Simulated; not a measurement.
A 6-atom cell of BiOI started from a crystallographic database, relaxed with r2SCAN+rVV10. It is tetragonal, P4/nmm (No. 129); conventional cell a = 3.991 Å, c = 9.233 Å, 24.51 Å³ an atom. Bi is surrounded by 4 O at 2.34 Å and 4 I at 3.37 Å; I is surrounded by 4 Bi at 3.37 Å; O is surrounded by 4 Bi at 2.34 Å.

```cif
data_structure
_symmetry_space_group_name_H-M 'P4/nmm:1'
_symmetry_Int_Tables_number 129
_cell_length_a 3.9909
_cell_length_b 3.9909
_cell_length_c 9.2328
_cell_angle_alpha 90.000
_cell_angle_beta 90.000
_cell_angle_gamma 90.000
_cell_volume 147.05
loop_
_atom_site_label
_atom_site_type_symbol
_atom_site_symmetry_multiplicity
_atom_site_Wyckoff_symbol
_atom_site_fract_x
_atom_site_fract_y
_atom_site_fract_z
_atom_site_occupancy
Bi1 Bi 2 c 0.00000 0.50000 0.13192 1
I1 I 2 c 0.00000 0.50000 0.66874 1
O1 O 2 a 0.00000 0.00000 0.00000 1
```

The questions ask for values computed with an electronic-structure code on this geometry. The values are computed, non-magnetic.

Question: Is there a gap with r2SCAN, and of what kind?

Answer: With r2SCAN the valence top lies at Z–R (0.83 of the way from Z) and the conduction bottom at Z, 1.93 eV higher; the smallest vertical gap, at Z, is 2.21 eV.

Question: What does HSE06 give for the gap (4×4×2 mesh)?

Answer: The HSE06 gap is indirect, 2.33 eV (Z–R (0.83 of the way from Z) to Z), below the direct gap of 2.63 eV at Z. The gap differs by +0.40 eV from r2SCAN's.

Question: How does the gap change from r2SCAN to PBE0 (4×4×2)?

Answer: With PBE0 the valence top lies at Z–R (0.83 of the way from Z) and the conduction bottom at Z, 3.00 eV higher; the smallest vertical gap, at Z, is 3.30 eV. The gap differs by +1.07 eV from r2SCAN's.

Question: What does Hartree-Fock give for the gap (4×4×2 mesh)?

Answer: Hartree-Fock gives an indirect gap of 8.06 eV, from Z–R (0.83 of the way from Z) to Z; the least direct gap is 8.23 eV at Z. The gap differs by +6.13 eV from r2SCAN's.

Question: What are ε∞ and the Born charges with PBE?

Answer: The electronic dielectric tensor ε∞ is 8.54 along x and y, 5.91 along z. Born charges, averaged over directions: Bi +5.06, I -1.73, O -3.33 e.

Question: What do these levels agree on?

Answer: All these functionals give a gap of the same kind, indirect.

Question: How do these values compare with experiment?

Answer:
Set against measured values:
- Gap, measured 1.83 eV (indirect): r2SCAN 1.93 (+0.10), HSE06 2.33 (+0.50), PBE0 3.00 (+1.17), Hartree-Fock 8.06 (+6.23), LDA 1.41 (-0.42), PBE+SOC 1.18 (-0.65), DDH-PBE0 2.29 (+0.46) eV. Source: 1.83 eV (indirect optical gap from Tauc plot of diffuse reflectance; UV-vis diffuse reflectance; powder; Tauc extrapolation of powder diffuse reflectance, indirect transition assumed from literature; “Multifunctional property exploration: Bi4O5I2 with high visible light photocatalytic performance and a large nonlinear optical effect”, 2019, pmc:9060602).
Measured gaps include zero-point and thermal shifts, optical ones also the exciton binding, and spin-orbit coupling, which only the levels marked +SOC hold. Reports marked as nanostructured, strained, doped, implanted or mixed samples, and transport gaps, were set aside.

Where an edge lies off the special points, it is a point of the mesh or the k point where a search put PBE's edge or least direct gap, reused for the other functionals, whose own edges may lie a little apart.

The meshes of the hybrids are coarse, so their gaps aren't converged to the digits shown.

PBE's own run along the path (1.57 eV) came before the search for the edges and missed one, so it isn't listed.

Cost: 11 timed runs behind this (inputs of 6 atoms) needed 6.7 s to 3.3 min of wall time each (median 84 s), on 2 threads of AMD EPYC 7R13 (Zen 3), plus one NVIDIA H100 GPU for 5 of the runs. Of these: LDA single point, 6.7 s on 2 threads; PBE band structure, 12 s on 2 threads; r2SCAN single point, 14 s on 2 threads; PBE0 single point, 84 s on one NVIDIA H100 GPU, with 2 threads; HSE06 single point, 1.7 min on one NVIDIA H100 GPU, with 2 threads; r2SCAN+rVV10 relaxation, 1.7 min on 2 threads. Each time covers all that its run computed. The hosts were shared, and the program was a development build.
